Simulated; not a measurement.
# CdH2O2: the band gap up the ladder of functionals

An exercise on one series of results from a longer session: the logs are not shown, and one member is left open.

Code: an electronic-structure code. PAW datasets, plane waves. No spin polarisation and no zero-point or thermal motion.

## The system as given

The cell was relaxed beforehand with r2SCAN+rVV10.

It is trigonal, P-3m1 (No. 164); a = 3.502 Å, c = 4.569 Å in the conventional setting, 9.71 Å³ an atom. Near Cd stand 6 O at 2.30 Å; near H stand 1 O at 0.97 Å; near O stand 1 H at 0.97 Å.

The structure in full:

Space group P-3m1 (No. 164). a = 3.502 Å, b = 3.502 Å, c = 4.569 Å, α = 90.00°, β = 90.00°, γ = 120.00°
```csv
atom,site,symmetry,x,y,z
Cd,1a,-3m.,0.0000,0.0000,0.0000
H,2d,3m.,0.6667,0.3333,0.5469
O,2d,3m.,0.6667,0.3333,0.7582
```

The first run:

input.yaml

```yaml
crystal:
  lattice:
    - [3.5019706953, 0.0, 0.0]
    - [-1.7509853477, 3.0327955854, 0.0]
    - [0.0, 0.0, 4.5691751487]
  atoms:
    - { symbol: Cd, position: [0.0, 0.0, 0.0] }
    - { symbol: H, position: [0.6666666667, 0.3333333333, 0.5468707618] }
    - { symbol: H, position: [0.3333333333, 0.6666666667, 0.4531292382] }
    - { symbol: O, position: [0.6666666667, 0.3333333333, 0.7582064997] }
    - { symbol: O, position: [0.3333333333, 0.6666666667, 0.2417935003] }
kpoints:
  mp_grid: { grid: [12, 12, 6] }
  band_path:
    path:
      - [[0.0, 0.0, 0.0], [0.5, 3.520128749669e-17, 1.836256869485e-18], [0.3333333333333, 0.3333333333333, 1.836256869485e-18], [0.0, 0.0, 0.0], [7.900736829325e-35, 3.030685735121e-36, 0.5], [0.5, 3.520128749669e-17, 0.5], [0.3333333333333, 0.3333333333333, 0.5], [7.900736829325e-35, 3.030685735121e-36, 0.5]]
      - [[0.5, 3.520128749669e-17, 0.5], [0.5, 3.520128749669e-17, 1.836256869485e-18]]
      - [[0.3333333333333, 0.3333333333333, 0.5], [0.3333333333333, 0.3333333333333, 1.836256869485e-18]]
    npoints: 10
hamiltonian:
  xc: pbe
scf:
  occupations: { method: fermi_dirac, width: 0.02 }
  n_extra_bands: 5
output:
  forces: true
  stress: true
  eigenvalues: true
  write_density: true
  write_potential: true
  elf: true
  volumetric_format: npy
```

Command:

```sh
$ dft run input.yaml --threads 4 --pin off --max-ram 5529MiB --backend cpu --events-out ev --progress --plain --runs-dir out
```

Steps of the session up to this table: Band structure with PBE; Single point with r2SCAN; HSE06; PBE+SOC; Single point with PBE0; LDA; Single point with DDH-PBE0; LC-ωPBE at the same geometry.

One table of the session follows, with a row left open; its other results are not shown here.

| level | gap (eV) |
| --- | --- |
| PBE | 1.78 |
| r2SCAN | 2.31 |
| HSE06 | 3.43 |
| PBE+SOC | 1.78 |
| PBE0 | ? |
| LDA | 1.58 |
| DDH-PBE0 | 4.48 |
| LC-ωPBE | 8.91 |

Q: Estimate the row for PBE0 from the others.

The run gave: gap (eV): 4.15. In the column «gap (eV)» it lies between HSE06 (3.43) and DDH-PBE0 (4.48).

Meshes: PBE 12×12×6, r2SCAN 12×12×6, HSE06 6×6×4, PBE+SOC 12×12×6, PBE0 6×6×4, LDA 12×12×6, DDH-PBE0 6×6×4, LC-ωPBE 6×6×4.

LDA gives the least gap, 1.58 eV, and LC-ωPBE the largest, 8.91 eV. PBE reaches 52 % of the HSE06 value, and r2SCAN 67 %. PBE0 lies 0.72 eV above HSE06, which differs from it by screening the long-range exchange.

Caveats from the session: Warnings in the runs' records: stress exchange threshold loose, stress scf threshold loose.

Run times: 8 timed runs behind this (inputs of 5 atoms) took 3.1 to 92 s of wall time each (median 27 s), on 4 threads of Arm Neoverse N1. For example: LDA single point, 3.1 s; PBE band structure, 4.2 s; r2SCAN single point, 7.2 s; LC-wPBE single point, 31 s; PBE0 single point, 49 s; HSE06 single point, 50 s. The times give a sense of scale, and aren't a controlled comparison. The hosts were shared, and the program was a development build.
